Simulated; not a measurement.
Crystal: TiRh.

```xyz
2
Lattice="2.9880 0.0000 0.0000 0.0000 2.9880 0.0000 0.0000 0.0000 3.3500" Properties=species:S:1:pos:R:3 pbc="T T T"
Rh    0.0000    0.0000    0.0000
Ti    1.4940    1.4940    1.6750
```

```yaml
Program: an electronic-structure code
Task: single point
Functional: PBEsol
Potentials_or_basis: built-in PAW
Cutoff: "420 eV (not typed: the program's choice for these potentials)"
k_mesh: 9 × 9 × 8
Occupations: fermi-dirac, width 0.05 eV
Spin: no spin polarisation
```

On this cell: pressure -6.7 GPa; largest force under 0.003 eV/Å; band gap on the k mesh none (metal or under the smearing width).

The same run follows on a disturbed copy (atoms moved at random, drawn with an rms of 0.05 Å):

```
Rh Ti
1.0
     2.98800    0.00000    0.00000
     0.00000    2.98800    0.00000
     0.00000    0.00000    3.35000
Rh Ti
1 1
Cartesian
  -0.0199 0.0004 0.0289
  1.4587 1.4967 1.7051
```

Problem. What changes?

Solution. The energy (extrapolated to zero smearing) moves by +0.2 meV/atom; pressure -6.7 GPa; largest force 0.057 eV/Å; band gap on the k mesh none (metal or under the smearing width).

Forces in eV/Å, atoms in the order of the input:
```
Rh  -0.056  0.008  0.005
Ti   0.056 -0.008 -0.005
```

Stress tensor (GPa, compression positive):
```
-7.70  0.00  0.00
 0.00 -7.68  0.00
 0.00  0.00 -4.73
```

Caveats: the PAW data sets come from PBE, with cores solved anew for the run's functional, which leaves a small shift of forces and pressure.

Cost: of two timed runs behind this (PBEsol single point; inputs of 2 atoms), the shorter needed 3.2 s of wall time and the longer 12 s, on one thread of Intel Xeon at 2.3 GHz. Launch command: `dft run input.yaml --threads 1 --pin off --max-ram 3584MiB --backend cpu --events-out ev --progress --plain --runs-dir out`. The hosts were shared, so the times are rough. The program was a development build.
